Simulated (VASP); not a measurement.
This VASP 6.6.1 run on SiTe2 needs a look.

File INCAR:

```
SYSTEM = SiTe2
  PREC = Accurate
  ENCUT = 520
  EDIFF = 1E-6
  ISMEAR = 0
  SIGMA = 0.05
  LREAL = .False.
  LASPH = .True.
  NELM = 95
  ALGO = Normal
  ISIF = 2
  LWAVE = .False.
  LCHARG = .False.
  GGA = PE
  LHFCALC = .True.
  AEXX = 0.25
  PRECFOCK = Fast
  IVDW = 2
  LORBIT = 11
  NEDOS = 2001
```

KPOINTS

```
regular mesh
0
Gamma
  2 1 1
  0 0 0
```

POSCAR

```
SiTe2
1.0
    3.8111960000      0.0271800000      0.0605870000
   -1.8820600000      3.2978370000      0.0171830000
    0.1128550000      0.1021150000      7.0198570000
Te Si
2 1
Cartesian
    1.9390159952      1.1405374011      1.6367596294
    0.1029750048      2.2865945989      5.4608673706
    0.0000000000      0.0000000000      0.0000000000
```

Potentials or basis: VASP PAW PBE potentials, release 54 (Te, Si).

Run with:

```console
$ cat potpaw_PBE.54/Te/POTCAR potpaw_PBE.54/Si/POTCAR > POTCAR
$ mpirun -np 1 vasp_std > vasp.out
```

OUTCAR:

```text
SYSTEM = SiTe2
   PREC = Accurate
   ENCUT = 520
   EDIFF = 1E-6
   ISMEAR = 0
   LREAL = .False.
   LASPH = .True.
   NELM = 95
   ISIF = 2
   GGA = PE
   LHFCALC = .True.
   AEXX = 0.25
   PRECFOCK = Fast
   IVDW = 2
   LORBIT = 11
  IVDW =   2

 ion  position               nearest neighbor table
   1  0.667  0.333  0.227-   3 2.68   3 2.69   3 2.78
   2  0.333  0.667  0.773-   3 2.68   3 2.69   3 2.78
[... 206 lines left out ...]
  Total       7.70354    11.72571    -3.86656    -3.07043    -0.02213    -1.35246
  in kB     139.38573   212.16178   -69.96048   -55.55547    -0.40045   -24.47104
  external pressure =       93.86 kB  Pullay stress =        0.00 kB

 VOLUME and BASIS-vectors are now :
 -----------------------------------------------------------------------------
  energy-cutoff  :      520.00
  volume of cell :       88.55
      direct lattice vectors                 reciprocal lattice vectors
     3.811196000  0.027180000  0.060587000     0.261421927  0.149225467 -0.006373482
    -1.882060000  3.297837000  0.017183000    -0.002084872  0.302061949 -0.004360455
     0.112855000  0.102115000  7.019857000    -0.002251178 -0.002027314  0.142518726

 POSITION                                       TOTAL-FORCE (eV/Angst)
 -----------------------------------------------------------------------------------
      1.93902      1.14054      1.63676        -0.000030      0.170325     -0.658715
      0.10298      2.28659      5.46087         0.000030     -0.170325      0.658715
      0.00000      0.00000      0.00000         0.000000     -0.000000      0.000000
 -----------------------------------------------------------------------------------
    total drift:                                0.000000      0.000000      0.000001

  FREE ENERGIE OF THE ION-ELECTRON SYSTEM (eV)
  ---------------------------------------------------
  free  energy   TOTEN  =        -9.8948000678 eV

  energy  without entropy=       -9.8948000678  energy(sigma->0) =       -9.89480007

 total charge

# of ion       s       p       d       tot
------------------------------------------
    1        1.274   2.261   0.042   3.576
    2        1.274   2.261   0.042   3.576
    3        0.655   0.836   0.000   1.492
--------------------------------------------------
tot          3.203   5.359   0.083   8.645
```

On the terminal:

```text
POSCAR found type information on POSCAR TeSi
 POSCAR found :  2 types and       3 ions
 scaLAPACK will be used
 LDA part: xc-table for (Slater+PW92), standard interpolation
 POSCAR, INCAR and KPOINTS ok, starting setup
 FFT: planning ... GRIDC
 FFT: planning ... GRID_SOFT
 FFT: planning ... GRID
 WAVECAR not read
 entering main loop
 augmentation electrons   16.0076628001036
 total        electrons   16.0076628001036
 augmentation electrons   100.374499688124
 total        electrons   100.374499688124
 augmentation electrons  -2.46572062764129
 soft         electrons   18.4733835781398
 total        electrons   16.0076629504985
 translations:           2           2           1
```

Q: How did it end, and where is the flaw?

A: The calculation finished and met its thresholds. The input holds a flaw that was put in on purpose: tetrahedra on too few k points (ISMEAR = -5; k = 2 × 1 × 1). The program doesn't stop on it, so the numbers can't be trusted though the run ends normally.

The VASP run behind this (3 atoms in its input) needed 18 s (wall time) on one MPI rank of Intel Xeon Platinum 8488C (Sapphire Rapids). The host was shared with other jobs, which can slow a run.
